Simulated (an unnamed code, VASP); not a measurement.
CuO in VASP and in the unnamed code

POSCAR

```
CuO
1.0
    2.3446497600     -1.7133998200      0.0000000000
    2.3446497600      1.7133998200      0.0000000000
   -0.8605499100      0.0000000000      5.0594394800
Cu O
2 2
Direct
    0.0032000000      0.4968000000      0.0000000000
    0.4968000000      0.0032000000      0.5000000000
    0.5714000000      0.4056000000      0.2537000000
    0.4056000000      0.5714000000      0.7537000000
```

INCAR.step1

```
SYSTEM = CuO
PREC = Accurate
ENCUT = 520
ISMEAR = -1
SIGMA = 0.05
LREAL = .False.
LASPH = .True.
NELM = 60
NBANDS = 25
GGA = PE
ALGO = Normal
EDIFF = 1E-4
LWAVE = .True.
LCHARG = .False.
```

INCAR.step2

```
SYSTEM = CuO
PREC = Accurate
ENCUT = 520
EDIFF = 1E-7
ISMEAR = -1
SIGMA = 0.05
LREAL = .False.
LASPH = .True.
NELM = 60
ALGO = Normal
ISIF = 2
LWAVE = .False.
LCHARG = .True.
METAGGA = R2SCAN
LMIXTAU = .True.
LELF = .True.
LVHAR = .True.
NBANDS = 25
ISTART = 1
```

Contents of KPOINTS:

```
Automatic mesh
0
Gamma
  6 6 3
  0 0 0
```

File input.yaml:

```yaml
crystal:
  lattice:
    - [2.34464976, -1.71339982, 0.0]
    - [2.34464976, 1.71339982, 0.0]
    - [-0.86054991, 0.0, 5.05943948]
  atoms:
    - { symbol: Cu, position: [0.0032, 0.4968, 0.0] }
    - { symbol: Cu, position: [0.4968, 0.0032, 0.5] }
    - { symbol: O, position: [0.5714, 0.4056, 0.2537] }
    - { symbol: O, position: [0.4056, 0.5714, 0.7537] }
hamiltonian:
  xc: r2scan
  pseudopotentials: { kind: paw }
kpoints:
  mp_grid: { grid: [6, 6, 3] }
  band_path:
    path:
      - [[0.0, 0.0, 0.0], [-0.5, -0.5, 0.0], [-0.5249461988, -0.5249461988, 0.3256423996], [-0.5, -0.5, 0.5], [-0.6336779992, -0.3663220008, 0.5]]
      - [[-0.3663220008, 0.3663220008, 0.5], [0.0, 0.0, 0.5], [-0.4750538012, -0.4750538012, 0.6743576004]]
      - [[-0.5, -0.5, 0.0], [-0.612631459, -0.387368541, 0.0]]
      - [[-0.387368541, 0.387368541, 0.0], [0.0, 0.0, 0.0], [-0.5, 0.0, 0.0]]
      - [[-0.5, 0.0, 0.5], [0.0, 0.0, 0.0]]
    npoints: 14
scf:
  occupations: { method: fermi_dirac, width: 0.05 }
  n_extra_bands: 10
output:
  forces: true
  stress: true
  eigenvalues: true
  fatbands: false
  write_density: true
  write_potential: true
  elf: true
  volumetric_format: npy
```

Alike in both runs: functional r2SCAN; k mesh 6 × 6 × 3; occupations fermi-dirac, width 0.05 eV; no spin polarisation.

```csv
,VASP,unnamed code
version,VASP 6.6.1,unnamed code
potentials or method,"VASP PAW PBE potentials, release 64 (Cu, O)",unnamed-code PAW
plane-wave cutoff (eV),520,500
valence electrons in the cell,34,50
task,single point,band structure
```

|  | VASP | unnamed code | unnamed code less VASP |
| --- | --- | --- | --- |
| gap on the k mesh at the Fermi level (eV) | none | none | - |
| pressure (GPa) | -0.3 | -1.2 | -0.96 |
| largest component of the traceless stress (GPa) | 1.26 | 1.53 | +0.269 |
| rms of the force components (eV/Å) | 0.422 | 0.411 | -0.0111 |

Atom by atom the forces differ by 0.024 eV/Å (rms over components). A gap of «none» marks a metal or a gap that the smearing closes. The functional is the same, so the differences come from potentials, cutoffs and numerics. The two sets of potentials don't hold the same shells in valence.

Caveats: the k mesh is coarse (spacing up to 0.41 Å⁻¹), so the values aren't converged; the run has no spin polarisation; semilocal functionals often make such compounds metallic where correlation or magnetic order opens a gap, which also shifts bond lengths; the PAW data sets were made with another functional, which shifts forces and pressure a little (VASP); the PAW data sets come from PBE, with cores solved anew for the run's functional, which leaves a small shift of forces and pressure (unnamed code).

Time and hardware:

- unnamed code: 16 s of wall time on 2 threads of an Arm Neoverse V1, started by `dft run input.yaml --threads 2 --pin off --max-ram 5632MiB --backend cpu --events-out ev --progress --plain --runs-dir out`.

Each run was timed once on a host shared with other jobs, which can slow it. A run may also have computed things that aren't shown. The unnamed code was a development build.
